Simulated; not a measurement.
Crystal: TiRh.

```
Rh Ti
1.0
     3.11520    0.00000    0.00000
     0.00000    3.11520    0.00000
     0.00000    0.00000    3.11520
Rh Ti
1 1
Cartesian
  0.0000 0.0000 0.0000
  1.5576 1.5576 1.5576
```

The cell comes from a database or a generator and needn't be the stable form of this composition.

| Property | Result |
| --- | --- |
| Program | unnamed code |
| Task | relaxation of cell and atoms |
| Functional | RPBE |
| Potentials or basis | built-in PAW |
| Cutoff | 420 eV (not typed: the program's choice for these potentials) |
| k mesh | 9 × 9 × 9 |
| Occupations | fermi-dirac, width 0.05 eV |
| Spin | no spin polarisation |

At the start: volume 15.12 Å³/atom.

Q: How do energy, volume and symmetry change on relaxing?

A: It ends after 5 steps and the volume is 15.37 Å³/atom (+1.7 %); space group Pm-3m (No. 221, to 0.05 Å).

The path:
```csv
step,energy change (eV),largest force (eV/Å),volume (Å³)
1,0.0000,0.0000,30.23
2,-0.0012,0.0000,31.18
3,-0.0046,0.0000,30.76
4,-0.0046,0.0000,30.75
5,-0.0049,0.0000,30.75
```

Final structure:
```yaml
crystal:
  lattice:
    - [3.13286, 0.00000, 0.00000]
    - [0.00000, 3.13286, 0.00000]
    - [0.00000, 0.00000, 3.13286]
  atoms:
    - { symbol: Rh, position: [0.00000, 0.00000, 0.00000] }
    - { symbol: Ti, position: [0.50000, 0.50000, 0.50000] }
```

Caveat: the plane-wave basis is chosen anew once the cell has moved, so the energies of steps on either side of that aren't comparable; the PAW data sets come from PBE, with cores solved anew for the run's functional, which leaves a small shift of forces and pressure.

Timing: the RPBE cell relaxation behind this (2 atoms in its input) needed 6.3 s of wall time on 2 threads of Arm Neoverse N1, with a peak memory of 0.38 GiB. Launch command: `dft run input.yaml --threads 2 --pin off --max-ram 5632MiB --backend cpu --events-out ev --progress --plain --runs-dir out`. The host was shared, and the program was a development build.
